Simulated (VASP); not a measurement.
Input of a VASP 6.6.1 run:

INCAR

```
PREC     = Accurate       # precision mode
ENCUT    = 900            # plane-wave cutoff, eV
EDIFF    = 1E-8           # SCF threshold, eV
ISMEAR   = 0              # smearing method
SIGMA    = 0.02           # smearing width, eV
LREAL    = F              # projectors in reciprocal space
LASPH    = T              # aspherical terms in the spheres
NELM     = 100            # most SCF steps
ALGO     = Normal         # electronic algorithm
ISIF     = 2              # what is computed and relaxed
LWAVE    = F              # write WAVECAR
LCHARG   = F              # write CHGCAR
GGA      = PE             # functional
ADDGRID  = F
```

Contents of KPOINTS:

```
Automatic mesh
0
Gamma
  8 8 4
```

POSCAR

```
TiSe
1.0
    3.5590000000      0.0000000000      0.0000000000
   -1.7795000000      3.0821844121      0.0000000000
    0.0000000000      0.0000000000      6.2200000000
Se Ti
2 2
Direct
    0.6666666667      0.3333333333      0.7500000000
    0.3333333333      0.6666666667      0.2500000000
    0.0000000000      0.0000000000      0.5000000000
    0.0000000000      0.0000000000      0.0000000000
```

Potentials or basis: VASP PAW PBE potentials, release 64 (Se, Ti_sv).

Run with:

```console
$ cat potpaw_PBE.64/Se/POTCAR potpaw_PBE.64/Ti_sv/POTCAR > POTCAR
$ mpirun -np 1 vasp_std > vasp.out
```

Problem. What does it give for the pressure?

Solution. 4.7 GPa.

Problem. Estimate the band gap on the k mesh.

Solution. None (metal or under the smearing width).

Stress tensor (GPa, compression positive):
```
 1.44  0.00  0.00
 0.00  1.44  0.00
 0.00  0.00 11.25
```

Time and hardware: the PBE single point behind this (4 atoms in its input) took 3.7 min of wall time on one MPI rank of AMD EPYC 7R43 (Zen 3). The host was shared, so the time is rough.
